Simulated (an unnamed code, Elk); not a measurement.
**Density of states of ZrRu**

```cif
data_structure
_symmetry_space_group_name_H-M 'P 1'
_symmetry_Int_Tables_number 1
_cell_length_a 3.2500
_cell_length_b 3.2500
_cell_length_c 3.2500
_cell_angle_alpha 90.000
_cell_angle_beta 90.000
_cell_angle_gamma 90.000
_cell_volume 34.33
loop_
_atom_site_label
_atom_site_type_symbol
_atom_site_fract_x
_atom_site_fract_y
_atom_site_fract_z
_atom_site_occupancy
Zr1 Zr 0.50000 0.50000 0.50000 1
Ru1 Ru 0.00000 0.00000 0.00000 1
```

The runs use the primitive cell with vectors (3.250, 0.000, 0.000), (0.000, 3.250, 0.000), (0.000, 0.000, 3.250) Å, to which the k mesh refers.

The cell is COD entry 1539013, as deposited and not checked against the literature; nothing was relaxed.

These are results of DFT, PBE, all-electron APW+lo, Dirac cores, scalar-relativistic bands in Elk 11.2.3 with local patches, not measurements.

The runs use a Γ-centred 9×9×9 k mesh, Fermi–Dirac smearing of 0.0816 eV, R·Kmax = 8 on the mean sphere radius, lmax = 10, no spin polarisation; the unnamed code's LAPW agrees with Elk's plain run of this crystal in finding no gap (where the two part, Elk's levels and gaps are left out).

States per eV and cell, averaged over 0.6 eV, from -6.7 to 5.9 eV, with energies (bin centres) from the Fermi level; empty bins are left out. The partial columns, the largest 5 alone, are parts inside the muffin-tin spheres by angular momentum, or the part between the spheres (interstitial), summed over atoms of an element.

```json
{"E (eV)": "-6.5", "total": "0.04", "Ru d": "0.00", "Zr d": "0.00", "interstitial": "0.02", "Ru p": "0.00", "Ru s": "0.01"}
{"E (eV)": "-5.9", "total": "0.13", "Ru d": "0.00", "Zr d": "0.00", "interstitial": "0.07", "Ru p": "0.00", "Ru s": "0.03"}
{"E (eV)": "-5.3", "total": "0.23", "Ru d": "0.01", "Zr d": "0.00", "interstitial": "0.13", "Ru p": "0.01", "Ru s": "0.05"}
{"E (eV)": "-4.8", "total": "0.83", "Ru d": "0.18", "Zr d": "0.08", "interstitial": "0.37", "Ru p": "0.01", "Ru s": "0.11"}
{"E (eV)": "-4.2", "total": "2.56", "Ru d": "0.91", "Zr d": "0.32", "interstitial": "0.97", "Ru p": "0.04", "Ru s": "0.18"}
{"E (eV)": "-3.6", "total": "3.11", "Ru d": "1.37", "Zr d": "0.40", "interstitial": "1.04", "Ru p": "0.06", "Ru s": "0.10"}
{"E (eV)": "-3.0", "total": "3.28", "Ru d": "1.83", "Zr d": "0.45", "interstitial": "0.84", "Ru p": "0.05", "Ru s": "0.02"}
{"E (eV)": "-2.4", "total": "3.09", "Ru d": "1.87", "Zr d": "0.41", "interstitial": "0.69", "Ru p": "0.04", "Ru s": "0.02"}
{"E (eV)": "-1.9", "total": "3.65", "Ru d": "2.25", "Zr d": "0.36", "interstitial": "0.80", "Ru p": "0.08", "Ru s": "0.05"}
{"E (eV)": "-1.3", "total": "2.60", "Ru d": "1.42", "Zr d": "0.27", "interstitial": "0.66", "Ru p": "0.11", "Ru s": "0.04"}
{"E (eV)": "-0.7", "total": "0.84", "Ru d": "0.33", "Zr d": "0.10", "interstitial": "0.28", "Ru p": "0.06", "Ru s": "0.02"}
{"E (eV)": "-0.1", "total": "0.54", "Ru d": "0.20", "Zr d": "0.11", "interstitial": "0.16", "Ru p": "0.03", "Ru s": "0.02"}
{"E (eV)": "0.5", "total": "1.16", "Ru d": "0.56", "Zr d": "0.29", "interstitial": "0.23", "Ru p": "0.03", "Ru s": "0.03"}
{"E (eV)": "1.0", "total": "2.99", "Ru d": "1.17", "Zr d": "0.95", "interstitial": "0.63", "Ru p": "0.10", "Ru s": "0.06"}
{"E (eV)": "1.6", "total": "2.99", "Ru d": "0.86", "Zr d": "1.21", "interstitial": "0.68", "Ru p": "0.12", "Ru s": "0.03"}
{"E (eV)": "2.2", "total": "2.51", "Ru d": "0.62", "Zr d": "1.11", "interstitial": "0.58", "Ru p": "0.09", "Ru s": "0.02"}
{"E (eV)": "2.8", "total": "1.34", "Ru d": "0.24", "Zr d": "0.73", "interstitial": "0.29", "Ru p": "0.05", "Ru s": "0.01"}
{"E (eV)": "3.3", "total": "0.90", "Ru d": "0.16", "Zr d": "0.52", "interstitial": "0.17", "Ru p": "0.03", "Ru s": "0.00"}
{"E (eV)": "3.9", "total": "1.62", "Ru d": "0.28", "Zr d": "1.03", "interstitial": "0.25", "Ru p": "0.03", "Ru s": "0.00"}
{"E (eV)": "4.5", "total": "2.08", "Ru d": "0.39", "Zr d": "1.34", "interstitial": "0.28", "Ru p": "0.02", "Ru s": "0.00"}
{"E (eV)": "5.1", "total": "0.84", "Ru d": "0.17", "Zr d": "0.51", "interstitial": "0.13", "Ru p": "0.02", "Ru s": "0.00"}
{"E (eV)": "5.7", "total": "0.51", "Ru d": "0.07", "Zr d": "0.27", "interstitial": "0.11", "Ru p": "0.03", "Ru s": "0.00"}
```

Problem. Which of the resolved shells contributes most within 0.3 eV of the Fermi level?

Solution. Ru d, with 40 % of all states there; Zr d follows with 24 %.

Problem. Where is the centre of the filled Ru d states between -15 eV and the top of the filled states?

Solution. -2.52 eV from the Fermi level.

Wall time of the runs with 2 atoms in the input: unnamed code, 49 s on one thread of Intel Xeon Platinum 8488C (Sapphire Rapids). The hosts were shared with other jobs. The unnamed code was a development build.
